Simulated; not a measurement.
# Self-consistent states of NaCuO2 (C2/m)

Level of theory: LDA+U, U = 7.0 eV, J = 0.5 eV (Liechtenstein form) on Cu d, fully localised double counting, scalar-relativistic datasets, 420 eV, PAW set soft_2 (made for PBE), 8×8×4 mesh, Gaussian smearing of 0.05 eV; plane-wave PAW code unnamed.

```yaml
crystal:
  lattice:
    - [6.35405, 0.00000, 0.00000]
    - [6.35405, 2.74800, 0.00000]
    - [-3.12159, 0.00000, 5.24583]
  atoms:
    - { symbol: Na, position: [0.50000, 0.00000, 0.50000] }
    - { symbol: Cu, position: [0.00000, 0.00000, 0.00000] }
    - { symbol: O, position: [0.65500, 0.00000, 0.23000] }
    - { symbol: O, position: [0.34500, 0.00000, 0.77000] }
    - { symbol: Na, position: [0.50000, 0.50000, 0.50000] }
    - { symbol: Cu, position: [0.00000, 0.50000, 0.00000] }
    - { symbol: O, position: [0.65500, 0.50000, 0.23000] }
    - { symbol: O, position: [0.34500, 0.50000, 0.77000] }
```

The structure is that of a cell as deposited in COD, unrelaxed. The cell shown is twice the primitive one, so that more magnetic patterns fit.

Cell and atoms stay fixed, and the cell was started in 11 ways, without spin–orbit coupling. The starts were built for 8 d electrons on Cu, a formal count that the converged states needn't keep. Starting moments of the plain starts: Cu2 2.00; Cu6 -2.00 μB (atoms counted from 1).

Energies count from the lowest free state found; constrained states (a lock kept on the moments, or spin off) can lie above or below free ones. A natural orbital (eigenvector of a shell's occupation matrix) is counted as filled above 0.75 (0.9 in a metal) and as partly filled from 0.35 up to that; ↑ and ↓ are the spin channels.

| state | reached from | ΔE (meV/atom) | gap (eV) | P (GPa) | cell spin moment (μB) | site spin moments (μB) | shell filling | Hubbard energy (eV/cell) | flags |
| --- | --- | --- | --- | --- | --- | --- | --- | --- | --- |
| 1 | from atoms, default search; from atoms, symmetry kept, no search; random orbitals: random mixtures, one electron fewer (draw 7); 8 more | 0.0 | 0.57 | -5.6 | 0.00 | under 0.05 | Cu 4↑(+1 partly) 4↓(+1 partly), 9.30 e | 3.28 | starting moments lost |

The lowest free state (state 1) has a gap of 0.57 eV. Its natural occupations are Cu2 spin up: 0.68 0.98 1.00 1.00 1.00; Cu2 spin down: 0.68 0.98 1.00 1.00 1.00; Cu6 spin up: 0.68 0.98 1.00 1.00 1.00; Cu6 spin down: 0.68 0.98 1.00 1.00 1.00. Since all bands are wholly filled or empty, the fractional occupations (0.68) come from mixing of the shell with the neighbours' orbitals (covalency), not from partly filled bands.

All 11 free starts end within 3 meV/atom of the lowest, so here the result hardly hangs on the start.

No free run keeps a moment, although the starts had them: at this level and in this cell the compound is non-magnetic, with 9.30 electrons in the corrected shell shared equally between the spins.

In the lowest free state the fixed cell carries a pressure of -5.6 GPa and forces up to 0.40 eV/Å; relaxing would change energies and could change the order of close states.

The lowest state found needn't be the ground state of this level of theory. The value of U was drawn from a range and not derived for this compound; another value can change gaps, moments and the order of states. A gap on the mesh alone may shrink between mesh points.

Run times: 11 timed runs behind this (inputs of 8 atoms) took 30 s to 4.2 min of wall time each (median 78 s), on 4 threads of Arm Neoverse N1. Launch command: `dft run input.yaml --threads 4 --pin off --max-ram 6144MiB --backend cpu --events-out ev --progress --plain --runs-dir out`. The hosts were shared, so the times are rough. The program was a development build.
